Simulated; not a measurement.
ZnNi3C:

```
Zn Ni C
1.0
     3.76625    0.00000    0.00000
     0.00000    3.76625    0.00000
     0.00000    0.00000    3.76625
Zn Ni C
1 3 1
Direct
  0.00000 0.00000 0.00000
  0.50000 0.00000 0.50000
  0.50000 0.50000 0.00000
  0.00000 0.50000 0.50000
  0.50000 0.50000 0.50000
```

The cell comes from a database or a generator and needn't be the stable form of this composition.

| Property | Result |
| --- | --- |
| Program | unnamed code |
| Task | single point |
| Functional | PBE |
| Potentials or basis | all-electron LAPW, scalar-relativistic |
| Cutoff | 425 eV (chosen from the basis error) |
| Basis error allowed | 0.001 eV/atom |
| k mesh | 7 × 7 × 7 |
| Occupations | fermi-dirac, width 0.05 eV |
| Spin | collinear spin, ferromagnetic start |
| Starting moments | [0.0, 1.0, 1.0, 1.0, 0.0] μB |

On this cell: pressure 0.7 GPa; largest force zero by symmetry; net moment 0.00 μB per cell; band gap on the k mesh none (metal or under the smearing width).

The same run follows on a disturbed copy (atoms moved at random, drawn with an rms of 0.05 Å):

```
CELL_PARAMETERS angstrom
3.76625 0.00000 0.00000
0.00000 3.76625 0.00000
0.00000 0.00000 3.76625
ATOMIC_POSITIONS crystal
Zn 0.99694 0.00701 0.00366
Ni 0.51085 0.01204 0.51420
Ni 0.51767 0.49986 0.99403
Ni 0.00749 0.49452 0.52392
C 0.50072 0.51066 0.49404
```

**Question.** What does the disturbed cell give?

**Answer.** The energy (extrapolated to zero smearing) moves by +9.8 meV/atom; pressure 1.1 GPa; largest force 0.585 eV/Å; net moment 0.00 μB per cell; band gap on the k mesh none (metal or under the smearing width).

Forces in eV/Å, atoms in the order of the input:
```
Zn   0.250 -0.134  0.193
Ni  -0.094 -0.369 -0.221
Ni  -0.236  0.147  0.514
Ni  -0.177  0.239 -0.403
C    0.257  0.117 -0.082
```

Stress tensor (GPa, compression positive):
```
 1.12  0.00 -0.24
 0.00  1.00  0.06
-0.24  0.06  1.30
```

Caveats: the starting moments weren't kept.

Timing: of two timed runs behind this (PBE single point; inputs of 5 atoms), the shorter needed 40 s of wall time and the longer 8.7 min, on 4 threads of Intel Xeon at 2.5 GHz (Skylake/Cascade Lake). Launch command: `dft run input.yaml --threads 4 --pin off --max-ram 14336MiB --backend cpu --events-out ev --progress --plain --runs-dir out`. The hosts were shared, and the program was a development build.
